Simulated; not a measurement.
# Na2S with Cl replacing S: Gradients around a point defect

Defect: Cl replacing S, cell charge +1, 24 atoms; a supercell of Na2S (antifluorite type, Fm-3m) built from a computed structure from the Materials Project (it need not be an observed phase), with all atoms left at the host's positions.

Space group Fm-3m (No. 225); a = 12.9966 Å.

```csv
site,Wyckoff,site symmetry,x,y,z
Na1,32f,.3m,0.1250,0.1250,0.1250
Na4,32f,.3m,0.6250,0.3750,0.3750
Cl,4a,m-3m,0.0000,0.0000,0.0000
S18,24d,m.mm,0.2500,0.2500,0.0000
S24,4b,m-3m,0.5000,0.5000,0.5000
```

One atom of each set is listed; the run and its k-mesh use a cell of 24 atoms with edges of 9.19, 9.19, 9.19 Å.

Method: Kohn–Sham DFT, PBE, plane waves and PAW, scalar-relativistic, 420 eV cutoff, Γ-centred 3×3×3 k-points, Fermi–Dirac smearing 0.01 eV, cell charge +1.

C_Q = eQV_zz/h, which is 24.18 MHz for Q = 1 b and V_zz = 10²¹ V/m²; η = (V_xx − V_yy)/V_zz.

Moments used: Q(35Cl) = -81.12 mb; Q(23Na) = 104.0 mb; Q(33S) = -69.40 mb.

Task: What gradients do the nuclei at and around the defect feel?

Result: The run is not spin-polarised.

| site | atoms alike | distance (Å) | to the next image (Å) | V_zz (10²¹ V/m²) | η | C_Q (MHz) |
| --- | --- | --- | --- | --- | --- | --- |
| Cl | 1 | 0.00 | 9.19 | 0.00 | – | 0 |
| Na1 | 8 | 2.81 | 7.08 | 0.90 | 0.00 | 2.26 |
| S18 | 6 | 4.59 | 4.59 | 2.44 | 0.04 | -4.09 |
| Na4 | 8 | 5.39 | 5.39 | -0.086 | 0.00 | -0.216 |
| S24 | 1 | 6.50 | 6.50 | 0.00 | – | 0 |

In the pure host every site is cubic and has no gradient, so all of these come from the defect and its images.

The impurity has 8 Na at 2.81 Å.

The defect repeats with the cell of 24 atoms, so it feels its images. S18, Na4 and S24 lie about as near to a second image as to the first, so V_zz and η there (zeros too) aren't those beside a lone defect. A uniform background compensates the cell's charge. The neighbours have not yet relaxed around the defect (largest force 0.54 eV/Å), and relaxing can change the values around it severalfold.

Time and hardware: the run behind this (24 atoms in its input) took 28 s on one thread of Intel Xeon Platinum 8259CL (Skylake/Cascade Lake), with a peak memory of 1 GiB. Launch command: `dft run input.yaml --threads 1 --pin off --max-ram 3072MiB --backend cpu --events-out ev --progress --plain --runs-dir out`. The machine was shared with other jobs. The program was a development build.
